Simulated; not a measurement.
A plane-wave DFT run (scalar-relativistic PAW potentials unless the input names others): input and command.

```yaml
crystal:
  lattice:
    - [-1.65128, 1.65128, 1.65128]
    - [1.65128, -1.65128, 1.65128]
    - [3.30256, 3.30256, 0.0]
  atoms:
    - { symbol: Ta, position: [0.0064232606, -0.0064232606, 0.0] }
    - { symbol: Ta, position: [0.4935767394, 0.5064232606, 0.5] }
basis:
  ecutwfc: 420
kpoints:
  mp_grid: { grid: [18, 18, 10] }
hamiltonian:
  xc: lda
scf:
  occupations: { method: gaussian, width: 0.15 }
  conv_thr: 400
  max_iter: 60
output:
  forces: true
  eigenvalues: true
  stress: true
```

```bash
dft run input.yaml --threads 2 --pin off --max-ram 5120MiB --backend cpu --events-out ev --progress --plain --runs-dir out
```

Q: What is wrong with this input?

A: The program refuses it, because of a keyword of another program (scf.conv_thr: not typed → 400). Without that key it is accepted.

Abridged log:
```
Error: YAML parse error: error: line 17 column 3: unknown field `conv_thr`, expected one of max_iter, algorithm, n_extra_bands, self_checks, convergence, lower_state_search, omitted_lower_state_checks, lower_solution_reach, mixing, occupations, eigensolver, initial_density, exx
  --> <input>:17:3
   |
15 | scf:
16 |   occupations: { method: gaussian, width: 0.15 }
17 |   conv_thr: 400
   |   ^ unknown field `conv_thr`, expected one of max_iter, algorithm, n_extra_bands, self_checks, convergence, lower_state_search, omitted_lower_state_checks, lower_solution_reach, mixing, occupations, eigensolver, initial_density, exx
18 |   max_iter: 60
19 | output:
   |
```